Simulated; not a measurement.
# TiSi (Amm2), axial (c/a) deformation path

Level of theory: DFT PBEsol, scalar-relativistic, plane waves, PAW. The runs took a 420 eV cutoff, a Γ-centred 14×20×20 mesh and Gaussian smearing (0.15 eV). No spin polarisation. Energies are free energies at this smearing, counted from the undisturbed cell; pressure is positive in compression.

The starting cell (as given, not relaxed at this level; it stands at -4.4 GPa, and it needn't be the usual structure):

```xyz
2
Lattice="3.7989 0.0000 0.0000 0.0000 1.8067 2.1395 0.0000 -1.8067 2.1395" Properties=species:S:1:pos:R:3 pbc="T T T"
Ti    0.0000    0.0000    0.1919
Si    1.8995    0.0000    2.3819
```

At fixed volume and fractional coordinates, lengths along (0.000, 0.000, 1.000) are scaled against those across it; ρ is that ratio over its starting value. The cell is metallic on the mesh throughout.

| ρ | ΔE (meV/atom) |
| --- | --- |
| 0.800 | 47.1 |
| 0.850 | 30.6 |
| 0.920 | 8.1 |
| 0.960 | 0.4 |
| 1.000 | 0.0 |
| 1.050 | 10.8 |
| 1.100 | 33.9 |
| 1.200 | 117.7 |
| 1.300 | 255.4 |

Task: Predict the pressure (GPa) at each point.

Result:
```
    ρ  pressure (GPa)
0.800            -6.6
0.850            -6.4
0.920            -6.0
0.960            -5.4
1.000            -4.4
1.050            -2.8
1.100            -0.9
1.200             4.0
1.300            10.0
```

Run times: 8 of the runs behind this (PBEsol single point; inputs of 2 atoms) needed 27 to 44 s of wall time each (median 29 s), on one thread of AMD EPYC 7R43 (Zen 3). Launch command: `dft run input.yaml --threads 1 --pin off --max-ram 2560MiB --backend cpu --events-out ev --progress --plain --runs-dir out`. The hosts were shared with other jobs. The program was a development build.
